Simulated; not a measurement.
# BaGe₂: do energies and stresses tell the same story?

Computed with DFT PBEsol, scalar-relativistic, plane waves, PAW.

Cutoff 420 eV; k points 10×10×10 on the computed 6-atom cell (Γ-centred); Gaussian smearing, width 0.10 eV; no spin polarisation.

Relaxed cell: I4_1/amd, a = 4.718 Å, b = 4.718 Å, c = 14.610 Å, α = 90.00°, β = 90.00°, γ = 90.00°, 6 atoms in the primitive cell. Whether it is the stable form of this composition wasn't checked.

Energies at zero smearing and pressures from the stress tensor, at volumes with shape and atoms relaxed:
```
V (Å³/atom) E − E(first) (meV/atom) P (GPa)
     23.849                     0.00     7.52
     24.662                   -31.92     5.17
     25.475                   -52.87     3.17
     26.288                   -64.48     1.46
     27.101                   -68.10     0.00
     27.914                   -64.85    -1.24
     28.727                   -55.77    -2.30
     29.811                   -36.08    -3.48
```

Problem. Check P = −dE/dV between neighbouring volumes, and get the bulk modulus from the pressures alone.

Solution. With 1 eV/Å³ = 160.2 GPa:
```tsv
middle V (Å³/atom)	−ΔE/ΔV (GPa)	mean P (GPa)
24.255	6.291	6.348
25.069	4.127	4.172
25.882	2.289	2.318
26.695	0.713	0.734
27.508	-0.640	-0.620
28.321	-1.789	-1.774
29.269	-2.910	-2.890
```

The two differ by 0.06 GPa at most. The mean of two end pressures misses the average over a step by about ΔV² P″/12, up to 0.03 GPa here; with that taken off 0.03 GPa remains. The stress is the derivative of the free energy, not of the energy at zero smearing, and with free energies 0.00 GPa remains. Around V = 27.101 Å³/atom, the two neighbours give B = −V ΔP/ΔV = 27.101 × 2.71 / 1.626 = 45.1 GPa, against B0 = 44.7 GPa from the Birch–Murnaghan fit of the energies.

Cost: 9 runs of about 25 core-minutes in all, on Arm Neoverse V2 (shared hosts).